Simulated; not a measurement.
# YOF: the cell at several levels of theory, part 4 of 4

Plane waves. Earlier steps stand in the parts before.

### 5 Relaxing with LDA

The cell of step 2 is the starting point.

The input, input.yaml:

```yaml
crystal:
  lattice:
    - [3.8597822719, 0.0, 0.0]
    - [0.0, 3.8597822719, 0.0]
    - [0.0, 0.0, 5.499724159]
  atoms:
    - { symbol: "Y", position: [0.5, 0.0, 0.7095573202] }
    - { symbol: "Y", position: [0.0, 0.5, 0.2904426798] }
    - { symbol: O, position: [0.0, 0.0, 0.5] }
    - { symbol: O, position: [0.5, 0.5, 0.5] }
    - { symbol: F, position: [0.5, 0.5, 0.0] }
    - { symbol: F, position: [0.0, 0.0, 0.0] }
kpoints:
  mp_grid: { grid: [6, 6, 4] }
hamiltonian:
  xc: lda
scf:
  occupations: { method: fermi_dirac, width: 0.02 }
relax:
  f_tol: 0.005
  cell: {}
```

Launch:

```bash
dft run input.yaml --threads 4 --pin off --max-ram 5529MiB --backend cpu --events-out ev --progress --plain --runs-dir out
```

Output:

```text
Warning: RAYON_NUM_THREADS=4 ignored (pool sized by the plan → 4); use --threads N
[... 5 set-up lines as earlier in the session ...]
Functional definition: SPW92
  exchange = slater_x
  correlation = pw_c
Crystal: 6 atoms, lattice volume = 81.934 Å³
Basis set: ecut = 420 eV, 1627 PW (Γ)
Bands: 30, of which v1, the nominal top of the filled ones, is band 24 counted from 1 (23 counted from 0)
[... 2 set-up lines as earlier in the session ...]
k-points: 30 of 144
[... 12 set-up lines as earlier in the session ...]
Functional: x = slater, c = lda
SCF iter   1: F=—  HF=-10202.369978 eV  |F-HF|=—  |Δ(HF+E_count)|=         —  Δρ=1.92e-2  dr2=2.50e-1  ethr=1.77e-3  ⟨swp⟩=5.7  Hψ=3795  notcnv=0
preconditioner: auto → Resta (q_TF=auto, 2.496 Å⁻¹)  ε∞=3.7  [insulator: Δε(μ)=4.560 eV  Ē_g=16.465 eV  σ=0.020 eV  W_gap=1.00  n_scr=20 (ndim 8)  ℏωp=27.2 eV  f_vac=0.069  D(μ)=0.00/eV (n_scr^D=0)  ε∞_Penn≈3.7]
SCF iter   2: F=—  HF=-10202.309262 eV  |F-HF|=—  |Δ(HF+E_count)|=   6.07e-2  Δρ=6.11e-3  dr2=1.09e-2  ethr=5.21e-4  ⟨swp⟩=2.0  Hψ=1627  notcnv=0  defer=47
SCF iter   3: F=—  HF=-10202.306479 eV  |F-HF|=—  |Δ(HF+E_count)|=   2.78e-3  Δρ=2.37e-3  dr2=2.11e-3  ethr=2.26e-5  ⟨swp⟩=2.0  Hψ=1393  notcnv=0  defer=49
SCF iter   4: F=—  HF=-10202.306081 eV  |F-HF|=—  |Δ(HF+E_count)|=   3.98e-4  Δρ=1.04e-3  dr2=6.21e-4  ethr=4.40e-6  ⟨swp⟩=2.8  Hψ=1413  notcnv=0  defer=49
SCF iter   5: F=—  HF=-10202.305930 eV  |F-HF|=—  |Δ(HF+E_count)|=   1.51e-4  Δρ=1.41e-4  dr2=1.83e-5  ethr=1.29e-6  ⟨swp⟩=2.0  Hψ=1211  notcnv=0  defer=49
SCF iter   6: F=—  HF=-10202.305938 eV  |F-HF|=—  |Δ(HF+E_count)|=   8.19e-6  Δρ=4.44e-5  dr2=1.48e-6  ethr=3.82e-8  ⟨swp⟩=2.3  Hψ=1447  notcnv=0  defer=49
SCF iter   7: F=-10202.305938 eV  HF=-10202.305938 eV  |F-HF|=2.01e-8  |Δ(HF+E_count)|=   1.68e-7  Δρ=6.69e-6  dr2=3.30e-8  ethr=2.08e-10  ⟨swp⟩=3.0  Hψ=3422  notcnv=0
SCF 1 converged in 7 iterations: F = -10202.305938 eV  dr2 = 3.30e-8
relax step   1: F+E_penalty+E_count = -10202.30593847 eV  Δ(F+E_penalty+E_count) = +0.000e0 eV  max|allowed force component| = 1.244e-1 eV/Å  Δτ_max = 0.0000 Å  P = -9.421 GPa  Ω = 81.934 Å³  (7 SCF iters, dr2 threshold 1.00e-7 eV, accepted)
Crystal: 6 atoms, lattice volume = 73.812 Å³
Basis set: ecut = 420 eV, 1465 PW (Γ)
[... 2 set-up lines as earlier in the session ...]
iter 1 solved again at ethr=6.00e-4 eV; its pass at ethr=3.10e-3 eV (dr2=2.88e-1 eV) is discarded
SCF iter   1: F=—  HF=-10202.569495 eV  |F-HF|=—  |Δ(HF+E_count)|=         —  Δρ=1.58e-2  dr2=2.87e-1  ethr=6.00e-4  ⟨swp⟩=1.0  Hψ=4770  notcnv=0
preconditioner: auto → Resta (q_TF=auto, 2.539 Å⁻¹)  ε∞=3.8  [insulator: Δε(μ)=5.430 eV  Ē_g=17.124 eV  σ=0.020 eV  W_gap=1.00  n_scr=20 (ndim 8)  ℏωp=28.7 eV  f_vac=0.031  D(μ)=0.00/eV (n_scr^D=0)  ε∞_Penn≈3.8]
SCF iter   2: F=—  HF=-10202.495486 eV  |F-HF|=—  |Δ(HF+E_count)|=   7.40e-2  Δρ=8.07e-3  dr2=4.91e-2  ethr=5.98e-4  ⟨swp⟩=2.1  Hψ=1464  notcnv=0
SCF iter   3: F=—  HF=-10202.480898 eV  |F-HF|=—  |Δ(HF+E_count)|=   1.46e-2  Δρ=3.47e-3  dr2=2.07e-2  ethr=1.02e-4  ⟨swp⟩=2.7  Hψ=1587  notcnv=0  defer=48
SCF iter   4: F=—  HF=-10202.471829 eV  |F-HF|=—  |Δ(HF+E_count)|=   9.07e-3  Δρ=1.10e-3  dr2=5.56e-4  ethr=4.32e-5  ⟨swp⟩=3.1  Hψ=1646  notcnv=0  defer=48
SCF iter   5: F=—  HF=-10202.471848 eV  |F-HF|=—  |Δ(HF+E_count)|=   1.89e-5  Δρ=6.87e-4  dr2=2.56e-4  ethr=1.16e-6  ⟨swp⟩=2.0  Hψ=1538  notcnv=0  defer=48
SCF iter   6: F=—  HF=-10202.471796 eV  |F-HF|=—  |Δ(HF+E_count)|=   5.16e-5  Δρ=9.34e-5  dr2=5.32e-6  ethr=5.33e-7  ⟨swp⟩=2.0  Hψ=1469  notcnv=0  defer=48
SCF iter   7: F=-10202.471800 eV  HF=-10202.471800 eV  |F-HF|=5.68e-8  |Δ(HF+E_count)|=   3.64e-6  Δρ=1.73e-5  dr2=1.34e-7  ethr=1.25e-9  ⟨swp⟩=2.9  Hψ=3359  notcnv=0
SCF 2 converged in 7 iterations: F = -10202.471800 eV  dr2 = 1.34e-7
relax step   2: F+E_penalty+E_count = -10202.47179982 eV  Δ(F+E_penalty+E_count) = -1.659e-1 eV  max|allowed force component| = 2.656e-1 eV/Å  Δτ_max = 0.0386 Å  P = +5.199 GPa  Ω = 73.812 Å³  energy of the carried Pulay correction = +4.198e-2 eV  (7 SCF iters, dr2 threshold 6.00e-7 eV, accepted)
Crystal: 6 atoms, lattice volume = 76.663 Å³
Basis set: ecut = 420 eV, 1473 PW (Γ)
iter 1 solved again at ethr=7.59e-5 eV; its pass at ethr=3.10e-3 eV (dr2=3.64e-2 eV) is discarded
SCF iter   1: F=—  HF=-10202.514725 eV  |F-HF|=—  |Δ(HF+E_count)|=         —  Δρ=5.50e-3  dr2=3.62e-2  ethr=7.59e-5  ⟨swp⟩=1.6  Hψ=4583  notcnv=0
preconditioner: auto → Resta (q_TF=auto, 2.523 Å⁻¹)  ε∞=3.7  [insulator: Δε(μ)=4.895 eV  Ē_g=16.999 eV  σ=0.020 eV  W_gap=1.00  n_scr=20 (ndim 8)  ℏωp=28.1 eV  f_vac=0.062  D(μ)=0.00/eV (n_scr^D=0)  ε∞_Penn≈3.7]
SCF iter   2: F=—  HF=-10202.505375 eV  |F-HF|=—  |Δ(HF+E_count)|=   9.35e-3  Δρ=3.11e-3  dr2=7.64e-3  ethr=7.54e-5  ⟨swp⟩=2.1  Hψ=1431  notcnv=0
SCF iter   3: F=—  HF=-10202.503205 eV  |F-HF|=—  |Δ(HF+E_count)|=   2.17e-3  Δρ=1.39e-3  dr2=3.16e-3  ethr=1.59e-5  ⟨swp⟩=2.4  Hψ=1400  notcnv=0  defer=19
SCF iter   4: F=—  HF=-10202.501948 eV  |F-HF|=—  |Δ(HF+E_count)|=   1.26e-3  Δρ=4.42e-4  dr2=9.66e-5  ethr=6.59e-6  ⟨swp⟩=2.0  Hψ=1391  notcnv=0  defer=19
SCF iter   5: F=—  HF=-10202.501952 eV  |F-HF|=—  |Δ(HF+E_count)|=   3.90e-6  Δρ=2.70e-4  dr2=4.29e-5  ethr=2.01e-7  ⟨swp⟩=2.0  Hψ=1599  notcnv=0  defer=19
SCF iter   6: F=—  HF=-10202.501943 eV  |F-HF|=—  |Δ(HF+E_count)|=   8.40e-6  Δρ=3.95e-5  dr2=1.01e-6  ethr=8.94e-8  ⟨swp⟩=2.0  Hψ=1459  notcnv=0  defer=19
SCF iter   7: F=-10202.501944 eV  HF=-10202.501944 eV  |F-HF|=2.75e-8  |Δ(HF+E_count)|=   5.69e-7  Δρ=7.38e-6  dr2=2.94e-8  ethr=1.25e-9  ⟨swp⟩=4.0  Hψ=2772  notcnv=0
SCF 3 converged in 7 iterations: F = -10202.501944 eV  dr2 = 2.94e-8
relax step   3: F+E_penalty+E_count = -10202.50194394 eV  Δ(F+E_penalty+E_count) = -3.014e-2 eV  max|allowed force component| = 9.096e-2 eV/Å  Δτ_max = 0.0242 Å  P = -0.408 GPa  Ω = 76.663 Å³  energy of the carried Pulay correction = +2.675e-2 eV  (7 SCF iters, dr2 threshold 6.00e-7 eV, accepted)
Crystal: 6 atoms, lattice volume = 76.422 Å³
iter 1 solved again at ethr=5.05e-7 eV; its pass at ethr=3.10e-3 eV (dr2=2.42e-4 eV) is discarded
SCF iter   1: F=—  HF=-10202.504191 eV  |F-HF|=—  |Δ(HF+E_count)|=         —  Δρ=5.80e-4  dr2=2.69e-4  ethr=5.05e-7  ⟨swp⟩=2.3  Hψ=4530  notcnv=0
preconditioner: auto → Resta (q_TF=auto, 2.525 Å⁻¹)  ε∞=3.8  [insulator: Δε(μ)=5.060 eV  Ē_g=16.988 eV  σ=0.020 eV  W_gap=1.00  n_scr=20 (ndim 8)  ℏωp=28.2 eV  f_vac=0.054  D(μ)=0.00/eV (n_scr^D=0)  ε∞_Penn≈3.8]
SCF iter   2: F=—  HF=-10202.504118 eV  |F-HF|=—  |Δ(HF+E_count)|=   7.36e-5  Δρ=3.48e-4  dr2=8.09e-5  ethr=5.05e-7  ⟨swp⟩=2.3  Hψ=1319  notcnv=0
SCF iter   3: F=—  HF=-10202.504093 eV  |F-HF|=—  |Δ(HF+E_count)|=   2.44e-5  Δρ=1.81e-4  dr2=3.11e-5  ethr=1.69e-7  ⟨swp⟩=2.1  Hψ=1501  notcnv=0
SCF iter   4: F=—  HF=-10202.504085 eV  |F-HF|=—  |Δ(HF+E_count)|=   8.34e-6  Δρ=4.15e-5  dr2=1.63e-6  ethr=6.49e-8  ⟨swp⟩=2.0  Hψ=1259  notcnv=0
SCF iter   5: F=-10202.504085 eV  HF=-10202.504085 eV  |F-HF|=2.96e-7  |Δ(HF+E_count)|=   1.74e-7  Δρ=2.48e-5  dr2=4.15e-7  ethr=1.25e-9  ⟨swp⟩=4.0  Hψ=3024  notcnv=0
SCF 4 converged in 5 iterations: F = -10202.504085 eV  dr2 = 4.15e-7
relax step   4: F+E_penalty+E_count = -10202.50408461 eV  Δ(F+E_penalty+E_count) = -2.141e-3 eV  max|allowed force component| = 5.334e-3 eV/Å  Δτ_max = 0.0044 Å  P = -0.093 GPa  Ω = 76.422 Å³  energy of the carried Pulay correction = +2.802e-2 eV  (5 SCF iters, dr2 threshold 6.00e-7 eV, accepted)
Crystal: 6 atoms, lattice volume = 76.384 Å³
iter 1 solved again at ethr=2.10e-8 eV; its pass at ethr=3.10e-3 eV (dr2=1.01e-5 eV) is discarded
SCF iter   1: F=—  HF=-10202.504347 eV  |F-HF|=—  |Δ(HF+E_count)|=         —  Δρ=1.32e-4  dr2=9.82e-6  ethr=2.10e-8  ⟨swp⟩=3.4  Hψ=5039  notcnv=0
preconditioner: auto → Resta (q_TF=auto, 2.525 Å⁻¹)  ε∞=3.8  [insulator: Δε(μ)=5.057 eV  Ē_g=16.994 eV  σ=0.020 eV  W_gap=1.00  n_scr=20 (ndim 8)  ℏωp=28.2 eV  f_vac=0.054  D(μ)=0.00/eV (n_scr^D=0)  ε∞_Penn≈3.8]
SCF iter   2: F=—  HF=-10202.504345 eV  |F-HF|=—  |Δ(HF+E_count)|=   2.05e-6  Δρ=5.84e-5  dr2=1.58e-6  ethr=2.05e-8  ⟨swp⟩=2.0  Hψ=1320  notcnv=0
SCF iter   3: F=—  HF=-10202.504345 eV  |F-HF|=—  |Δ(HF+E_count)|=   2.87e-7  Δρ=2.81e-5  dr2=5.41e-7  ethr=3.30e-9  ⟨swp⟩=2.1  Hψ=1098  notcnv=0
SCF iter   4: F=-10202.504345 eV  HF=-10202.504345 eV  |F-HF|=2.84e-9  |Δ(HF+E_count)|=   1.16e-7  Δρ=5.10e-6  dr2=2.04e-8  ethr=1.66e-10  ⟨swp⟩=2.4  Hψ=3513  notcnv=0
SCF 5 converged in 4 iterations: F = -10202.504345 eV  dr2 = 2.04e-8
relax step   5: F+E_penalty+E_count = -10202.50434474 eV  Δ(F+E_penalty+E_count) = -2.601e-4 eV  max|allowed force component| = 3.219e-3 eV/Å  Δτ_max = 0.0001 Å  P = -0.003 GPa  Ω = 76.384 Å³  energy of the carried Pulay correction = +2.822e-2 eV  (4 SCF iters, dr2 threshold 7.98e-8 eV, accepted)
[... 1 set-up line as earlier in the session ...]
iter 1 solved again at ethr=1.06e-7 eV; its pass at ethr=3.10e-3 eV (dr2=5.09e-5 eV) is discarded
SCF iter   1: F=—  HF=-10202.484948 eV  |F-HF|=—  |Δ(HF+E_count)|=         —  Δρ=6.65e-4  dr2=4.81e-5  ethr=1.06e-7  ⟨swp⟩=3.0  Hψ=5994  notcnv=0
preconditioner: auto → Resta (q_TF=auto, 2.525 Å⁻¹)  ε∞=3.8  [insulator: Δε(μ)=5.053 eV  Ē_g=16.994 eV  σ=0.020 eV  W_gap=1.00  n_scr=20 (ndim 8)  ℏωp=28.2 eV  f_vac=0.054  D(μ)=0.00/eV (n_scr^D=0)  ε∞_Penn≈3.8]
SCF iter   2: F=—  HF=-10202.484938 eV  |F-HF|=—  |Δ(HF+E_count)|=   1.01e-5  Δρ=2.98e-4  dr2=1.34e-5  ethr=1.00e-7  ⟨swp⟩=2.0  Hψ=1560  notcnv=0
SCF iter   3: F=—  HF=-10202.484938 eV  |F-HF|=—  |Δ(HF+E_count)|=   7.09e-9  Δρ=1.28e-4  dr2=1.54e-6  ethr=2.78e-8  ⟨swp⟩=2.3  Hψ=1224  notcnv=0
SCF iter   4: F=—  HF=-10202.484940 eV  |F-HF|=—  |Δ(HF+E_count)|=   1.55e-6  Δρ=1.32e-5  dr2=8.12e-8  ethr=3.21e-9  ⟨swp⟩=2.5  Hψ=1401  notcnv=0
SCF iter   5: F=—  HF=-10202.484940 eV  |F-HF|=—  |Δ(HF+E_count)|=   1.98e-8  Δρ=1.95e-6  dr2=2.19e-9  ethr=1.69e-10  ⟨swp⟩=2.0  Hψ=1302  notcnv=0
SCF iter   6: F=—  HF=-10202.484940 eV  |F-HF|=—  |Δ(HF+E_count)|=  5.28e-11  Δρ=3.98e-7  dr2=1.67e-10  ethr=4.56e-12  ⟨swp⟩=2.0  Hψ=1471  notcnv=0
SCF iter   7: F=-10202.484940 eV  HF=-10202.484940 eV  |F-HF|=1.82e-12  |Δ(HF+E_count)|=  3.46e-11  Δρ=1.23e-7  dr2=1.41e-11  ethr=1.00e-12  ⟨swp⟩=4.0  Hψ=2830  notcnv=0
SCF 6 converged in 7 iterations: F = -10202.484940 eV  dr2 = 1.41e-11
relax step   6: F+E_penalty+E_count = -10202.48493982 eV  Δ(F+E_penalty+E_count) = +1.940e-2 eV  max|allowed force component| = 3.020e-3 eV/Å  Δτ_max = 0.0000 Å  P = -0.483 GPa  Ω = 76.384 Å³  stress off target by 5.06e-1 GPa  SCF on the basis re-selected at this cell (its energy is not comparable with the rows above)  (7 SCF iters)
basis re-selected at this cell: Δ(F+E_penalty+E_count) = +1.940e-2 eV, ΔP = -0.480 GPa vs the last step (what re-selecting the basis moved, of the pressure what is left beyond the Pulay correction that the steps carried, after the strain that the cell walked since its last selection, with what the two solves' SCF thresholds leave and, on support functions, any second-order correction that the steps lacked; it is no measure of the basis error at this ecutwfc). The dense FFT grid was sized anew with the basis: this SCF ran on 27×27×36 points, the steps before it on 27×27×40, so part of this shift can come from that change (see relax.cell in the input reference). This SCF's stress stands 5.06e-1 GPa from its target on what of the cell is left free (relax.cell.stress_tol is 5.00e-2 GPa) and its largest allowed force component is 3.02e-3 eV/Å (relax.f_tol is 5.00e-3 eV/Å): not within both, so this SCF does not close the relaxation
Crystal: 6 atoms, lattice volume = 76.118 Å³
iter 1 solved again at ethr=9.09e-7 eV; its pass at ethr=3.10e-3 eV (dr2=4.36e-4 eV) is discarded
SCF iter   1: F=—  HF=-10202.486803 eV  |F-HF|=—  |Δ(HF+E_count)|=         —  Δρ=6.10e-4  dr2=4.26e-4  ethr=9.09e-7  ⟨swp⟩=2.7  Hψ=4281  notcnv=0
preconditioner: auto → Resta (q_TF=auto, 2.526 Å⁻¹)  ε∞=3.8  [insulator: Δε(μ)=5.091 eV  Ē_g=17.012 eV  σ=0.020 eV  W_gap=1.00  n_scr=20 (ndim 8)  ℏωp=28.2 eV  f_vac=0.053  D(μ)=0.00/eV (n_scr^D=0)  ε∞_Penn≈3.8]
SCF iter   2: F=—  HF=-10202.486699 eV  |F-HF|=—  |Δ(HF+E_count)|=   1.04e-4  Δρ=2.89e-4  dr2=6.38e-5  ethr=8.87e-7  ⟨swp⟩=2.0  Hψ=1309  notcnv=0
SCF iter   3: F=—  HF=-10202.486681 eV  |F-HF|=—  |Δ(HF+E_count)|=   1.81e-5  Δρ=1.18e-4  dr2=2.67e-5  ethr=1.33e-7  ⟨swp⟩=2.0  Hψ=1095  notcnv=0
SCF iter   4: F=—  HF=-10202.486669 eV  |F-HF|=—  |Δ(HF+E_count)|=   1.16e-5  Δρ=4.29e-5  dr2=8.65e-7  ethr=5.57e-8  ⟨swp⟩=2.0  Hψ=1424  notcnv=0
SCF iter   5: F=-10202.486669 eV  HF=-10202.486669 eV  |F-HF|=2.42e-7  |Δ(HF+E_count)|=   2.00e-8  Δρ=2.53e-5  dr2=3.66e-7  ethr=1.25e-9  ⟨swp⟩=4.0  Hψ=2851  notcnv=0
SCF 7 converged in 5 iterations: F = -10202.486669 eV  dr2 = 3.66e-7
relax step   7: F+E_penalty+E_count = -10202.48666883 eV  Δ(F+E_penalty+E_count) = -1.729e-3 eV  max|allowed force component| = 1.878e-2 eV/Å  Δτ_max = 0.0003 Å  P = +0.075 GPa  Ω = 76.118 Å³  energy of the carried Pulay correction = +1.386e-3 eV  (5 SCF iters, dr2 threshold 6.00e-7 eV, accepted)
Crystal: 6 atoms, lattice volume = 76.144 Å³
iter 1 solved again at ethr=3.18e-8 eV; its pass at ethr=3.10e-3 eV (dr2=1.52e-5 eV) is discarded
SCF iter   1: F=—  HF=-10202.486560 eV  |F-HF|=—  |Δ(HF+E_count)|=         —  Δρ=1.32e-4  dr2=1.42e-5  ethr=3.18e-8  ⟨swp⟩=2.5  Hψ=4260  notcnv=0
preconditioner: auto → Resta (q_TF=auto, 2.526 Å⁻¹)  ε∞=3.8  [insulator: Δε(μ)=5.064 eV  Ē_g=17.011 eV  σ=0.020 eV  W_gap=1.00  n_scr=20 (ndim 8)  ℏωp=28.2 eV  f_vac=0.054  D(μ)=0.00/eV (n_scr^D=0)  ε∞_Penn≈3.8]
SCF iter   2: F=—  HF=-10202.486557 eV  |F-HF|=—  |Δ(HF+E_count)|=   3.39e-6  Δρ=5.09e-5  dr2=1.35e-6  ethr=2.96e-8  ⟨swp⟩=2.0  Hψ=1312  notcnv=0
SCF iter   3: F=—  HF=-10202.486556 eV  |F-HF|=—  |Δ(HF+E_count)|=   3.73e-7  Δρ=1.91e-5  dr2=3.52e-7  ethr=2.81e-9  ⟨swp⟩=2.0  Hψ=1372  notcnv=0
SCF iter   4: F=-10202.486556 eV  HF=-10202.486556 eV  |F-HF|=8.38e-9  |Δ(HF+E_count)|=   1.10e-7  Δρ=4.81e-6  dr2=1.62e-8  ethr=5.63e-11  ⟨swp⟩=3.2  Hψ=3797  notcnv=0
SCF 8 converged in 4 iterations: F = -10202.486556 eV  dr2 = 1.62e-8
relax step   8: F+E_penalty+E_count = -10202.48655617 eV  Δ(F+E_penalty+E_count) = +1.127e-4 eV  max|allowed force component| = 6.895e-5 eV/Å  Δτ_max = 0.0006 Å  P = +0.002 GPa  Ω = 76.144 Å³  energy of the carried Pulay correction = +1.255e-3 eV  (4 SCF iters, dr2 threshold 2.70e-8 eV, accepted)
iter 1 solved again at ethr=1.33e-8 eV; its pass at ethr=3.10e-3 eV (dr2=6.39e-6 eV) is discarded
SCF iter   1: F=—  HF=-10202.485206 eV  |F-HF|=—  |Δ(HF+E_count)|=         —  Δρ=4.02e-5  dr2=1.87e-7  ethr=1.33e-8  ⟨swp⟩=3.4  Hψ=6506  notcnv=0
preconditioner: auto → Resta (q_TF=auto, 2.526 Å⁻¹)  ε∞=3.8  [insulator: Δε(μ)=5.066 eV  Ē_g=17.011 eV  σ=0.020 eV  W_gap=1.00  n_scr=20 (ndim 8)  ℏωp=28.2 eV  f_vac=0.054  D(μ)=0.00/eV (n_scr^D=0)  ε∞_Penn≈3.8]
SCF iter   2: F=—  HF=-10202.485206 eV  |F-HF|=—  |Δ(HF+E_count)|=   5.69e-7  Δρ=1.81e-5  dr2=5.30e-8  ethr=3.89e-10  ⟨swp⟩=2.0  Hψ=1560  notcnv=0
SCF iter   3: F=—  HF=-10202.485206 eV  |F-HF|=—  |Δ(HF+E_count)|=   1.63e-9  Δρ=7.02e-6  dr2=6.87e-9  ethr=1.10e-10  ⟨swp⟩=2.2  Hψ=1213  notcnv=0
SCF iter   4: F=—  HF=-10202.485206 eV  |F-HF|=—  |Δ(HF+E_count)|=  4.38e-10  Δρ=8.38e-7  dr2=3.60e-10  ethr=1.43e-11  ⟨swp⟩=2.0  Hψ=1261  notcnv=0
SCF iter   5: F=—  HF=-10202.485206 eV  |F-HF|=—  |Δ(HF+E_count)|=  6.55e-11  Δρ=3.16e-7  dr2=1.33e-10  ethr=1.00e-12  ⟨swp⟩=4.5  Hψ=3079  notcnv=0
SCF iter   6: F=-10202.485206 eV  HF=-10202.485206 eV  |F-HF|=0.00e0  |Δ(HF+E_count)|=  2.91e-11  Δρ=7.78e-8  dr2=8.91e-12  ethr=1.00e-12  ⟨swp⟩=4.0  Hψ=2821  notcnv=0
SCF 9 converged in 6 iterations: F = -10202.485206 eV  dr2 = 8.91e-12
relax step   9: F+E_penalty+E_count = -10202.48520624 eV  Δ(F+E_penalty+E_count) = +1.350e-3 eV  max|allowed force component| = 1.054e-5 eV/Å  Δτ_max = 0.0000 Å  P = -0.016 GPa  Ω = 76.144 Å³  stress off target by 1.90e-2 GPa  SCF on the basis re-selected at this cell (its energy is not comparable with the rows above)  (6 SCF iters)
basis re-selected at this cell: Δ(F+E_penalty+E_count) = +1.350e-3 eV, ΔP = -0.018 GPa vs the last step (what re-selecting the basis moved, of the pressure what is left beyond the Pulay correction that the steps carried, after the strain that the cell walked since its last selection, with what the two solves' SCF thresholds leave and, on support functions, any second-order correction that the steps lacked; it is no measure of the basis error at this ecutwfc). This SCF's stress stands 1.90e-2 GPa from its target on what of the cell is left free (relax.cell.stress_tol is 5.00e-2 GPa) and its largest allowed force component is 1.05e-5 eV/Å (relax.f_tol is 5.00e-3 eV/Å): within both
SCF converged after 6 iterations
Free energy (F): -10202.485206 eV
Harris-Foulkes:  -10202.485206 eV  (|F-HF|=0.00e0)
Internal energy: -10202.485206 eV  (E = F + TS)
E sigma→0 (E₀):  -10202.485206 eV
Fermi energy:    11.129317 eV
--- Per-component energies (eV) ---
  E_band       = -199.015920
  E_kinetic    = 1379.754797
  E_local      = -2710.919093  (includes V_loc(G=0)·N_el)
  E_nonlocal   = 358.810880
  E_hartree    = 944.204062
  E_xc         = -650.458669
  E_vxc        = -793.410980  (∫ρ·V_xc dr)
  E_paw        = -6118.774489  (= ΣΔE_a)
  E_vpaw       = -321.668920  (= ΣTr[D̂ρ^β])
  E_aug_tail   = 0.009203  (compensation charges beyond the density's cutoff)
  E_ewald      = -3406.191416
  E_core_change = 1.079518  (= ΣΔE_core)
  E_smearing   = -0.000000  (= −TS)
  E_closure    = -0.000000  (closes the sum)
  Σ components = -10202.485206   (vs F -10202.485206, Δ=0.00e0)
--- Forces (eV/Å), atoms counted from 1 ---
  atom   1  Y      0.00000000     0.00000000    -0.00001054
  atom   2  Y      0.00000000     0.00000000     0.00001054
  atom   3  O      0.00000000     0.00000000     0.00000000
  atom   4  O      0.00000000     0.00000000     0.00000000
  atom   5  F      0.00000000     0.00000000     0.00000000
  atom   6  F      0.00000000     0.00000000     0.00000000
  max |Σ_I F_I| component: 6.94e-18 eV/Å
--- Stress (GPa, compression-positive) ---
       -0.014167      -0.000000       0.000000
       -0.000000      -0.014167       0.000000
        0.000000       0.000000      -0.019001
  P = ⅓ Tr σ = -0.0158 GPa (-0.158 kbar)
--- Relaxed structure (7 steps of the walk, 7 accepted, 2 SCFs on fresh bases) ---
  F+E_penalty+E_count = -10202.48520624 eV   max|allowed force component| = 1.054e-5 eV/Å   (the final SCF, on the basis selected at the relaxed cell)
  cell:  # Å, volume = 76.1435 Å³
    - [3.770705679574584, 7.474513953175112e-34, 0.0]
    - [7.474513953175112e-34, 3.770705679574584, 0.0]
    - [0.0, 0.0, 5.35534979548268]
  atoms:
    - { symbol: Y, position: [0.5, -4.846802084687929e-35, 0.713167415366775] }
    - { symbol: Y, position: [8.381849020718363e-34, 0.5, 0.28683258463322475] }
    - { symbol: O, position: [3.7780367456381117e-34, 4.508955290580996e-35, 0.5] }
    - { symbol: O, position: [0.5, 0.5, 0.5] }
    - { symbol: F, position: [0.5, 0.5, 0.0] }
    - { symbol: F, position: [-1.2157936650236623e-33, 5.506902743943014e-34, 0.0] }
```

Run time: 10 s. Hardware: 4 threads of Arm Neoverse V1, shared host; peak memory 0.41 GiB.

The path of the relaxation:

```csv
step,energy change (meV/atom),largest force (eV/Å),pressure (GPa),volume (Å³/atom)
1,0.0,0.1244,-9.42,13.656
2,-27.6,0.2656,5.20,12.302
3,-32.7,0.0910,-0.41,12.777
4,-33.0,0.0053,-0.09,12.737
5,-33.1,0.0032,0.00,12.731
6,-29.8,0.0030,-0.48,12.731
7,-30.1,0.0188,0.08,12.686
8,-30.1,0.0001,0.00,12.691
9,-29.9,0.0000,-0.02,12.691
```

Steps 6, 9 solve the same cell on a plane-wave basis chosen anew, so the energy can jump there without a move.

The table lists every geometry solved, with passes on a fresh basis, whose energies don't compare exactly with the rows above.

|  | before | after | change |
| --- | --- | --- | --- |
| a (Å) | 3.860 | 3.771 | -2.31 % |
| c (Å) | 5.500 | 5.355 | -2.63 % |
| volume (Å³/atom) | 13.656 | 12.691 | -7.07 % |
| shortest distance (Å) | 2.248 | 2.204 | -1.95 % |
| space group | P4/nmm | P4/nmm | same |

### 6 Results

What follows sums up all 4 parts.

```
 level  a (Å)  c (Å)  volume (Å³/atom)  space group  SCF geometries
   PBE  3.860  5.500            13.656       P4/nmm               8
r2SCAN  3.833  5.450            13.346       P4/nmm               6
PBEsol  3.811  5.422            13.123       P4/nmm               9
   LDA  3.771  5.355            12.691       P4/nmm               9
```

The first relaxation changed the volume by +2.4 % from the start. The volume runs from LDA (least) to PBE (most), a spread of 7.6 %, or 2.5 % in length if all axes shared it alike.
